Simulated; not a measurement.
SrAs2Pd2:

```
Pd Sr As
1.0
    -2.19903    2.19903    5.15455
     2.19903   -2.19903    5.15455
     2.19903    2.19903   -5.15455
Pd Sr As
2 1 2
Direct
  0.25000 0.75000 0.50000
  0.75000 0.25000 0.50000
  0.00000 0.00000 0.00000
  0.37621 0.37621 0.00000
  0.62379 0.62379 0.00000
```

The cell is a database's computed one.

Base run:

- Program: an electronic-structure code
- Functional: r2SCAN
- Potentials or basis: built-in PAW
- Cutoff: 500 eV (not typed: the program's choice for these potentials)
- k mesh: 9 × 9 × 9
- Occupations: fermi-dirac, width 0.05 eV
- Spin: no spin polarisation

Its results: band gap on the k mesh none (metal or under the smearing width); pressure -0.2 GPa; largest force 0.022 eV/Å.

After a change of settings the same cell gave: band gap on the k mesh none (metal or under the smearing width); pressure 3.8 GPa; largest force 0.084 eV/Å. Which change was it?
A. k mesh from 9 × 9 × 9 to 7 × 7 × 7; spin from no spin polarisation to spin-orbit coupling, no magnetisation; potential files from those of the base run to others of the same set
B. functional from r2SCAN to revPBE; cutoff from 500 eV (not typed: the program's choice for these potentials) to 420 eV (not typed: the program's choice for these potentials)
C. functional from r2SCAN to BLYP; cutoff from 500 eV (not typed: the program's choice for these potentials) to 420 eV (not typed: the program's choice for these potentials)
D. functional from r2SCAN to PBE; cutoff from 500 eV (not typed: the program's choice for these potentials) to 420 eV (not typed: the program's choice for these potentials); occupations from fermi-dirac, width 0.05 eV to gaussian, width 0.012 eV

B.

Caveats: the PAW data sets come from PBE, with cores solved anew for the run's functional, which leaves a small shift of forces and pressure.

Wall times with 5 atoms in the input: PBE single point (3 runs), 2.5 to 3.2 s each; BLYP band structure, 7.3 s; revPBE band structure, 9.1 s; r2SCAN band structure, 12 s; r2SCAN band structure with spin-orbit coupling, 2 min. They ran on 2 threads of AMD EPYC 9R45 (Zen 5). Launch command: `dft run input.yaml --threads 2 --pin off --max-ram 5632MiB --backend cpu --events-out ev --progress --plain --runs-dir out`. The times give a sense of scale, and aren't a controlled comparison. The hosts were shared with other jobs. The program was a development build.
